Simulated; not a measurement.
BaMg2Sb2: energy less reference against wave cutoff

All results are calculated. One setting of a density functional single point varied, free energy counted from the run at the reference value, pressure positive in compression; periodic cell, basis, potentials, k mesh and filling as listed.

Structure of every row (space group P-3m1, No. 164):
```
CELL_PARAMETERS angstrom
4.77000 0.00000 0.00000
-2.38500 4.13090 0.00000
0.00000 0.00000 8.10000
ATOMIC_POSITIONS crystal
Ba 0.00000 0.00000 0.00000
Mg 0.33333 0.66667 0.62470
Mg 0.66667 0.33333 0.37530
Sb 0.33333 0.66667 0.26800
Sb 0.66667 0.33333 0.73200
```

Settings of every row: functional PBEsol; dispersion D3(BJ); potentials PAW; k mesh 6x6x2; k shift 0x0x0; occupations fixed; smearing width 0 eV; spin none; varied setting wave cutoff; reference wave cutoff 450 eV.

Limits: cutoff under the advised one; no spin-orbit coupling, which can matter with elements this heavy.

```
row  wave cutoff (eV)  energy less reference (meV/atom)
  1               250                            559.58
  2               300                             50.12
  3               350                                 ?
  4               400                              0.46
  5               450                                 0
```

Question: what energy less reference should row 3 give?

Worked fit of energy less reference. Measure energy less reference from the row at the highest cutoff, 0.00 meV/atom, and take the logarithm of what remains: 250 → 6.33, 300 → 3.91, 400 → -0.78. A straight line through these is ln|rest| = 18.131 − 0.04729 × cutoff, so the rest falls by a factor of e every 21.1 eV; from 3 rows that is a rough guide, not a law, and the row at the highest cutoff isn't the limit itself. At 350 eV the line gives ln|rest| = 1.579, a rest of 4.85 meV/atom, and so 0.00 + 4.85 = 4.85 meV/atom.

The calculation gave 2.73 meV/atom. The fit lies 2.12 meV/atom (78 % of the value, 0.38 % of the column's range) above it; its largest miss of a shown row is 10.36 meV/atom.

Cost: 5 timed runs behind this (inputs of 5 atoms) needed 0.67 to 1.2 s of wall time each (median 0.93 s), on one thread of AMD EPYC 9R45 (Zen 5). The hosts were shared, and the program was a development build.
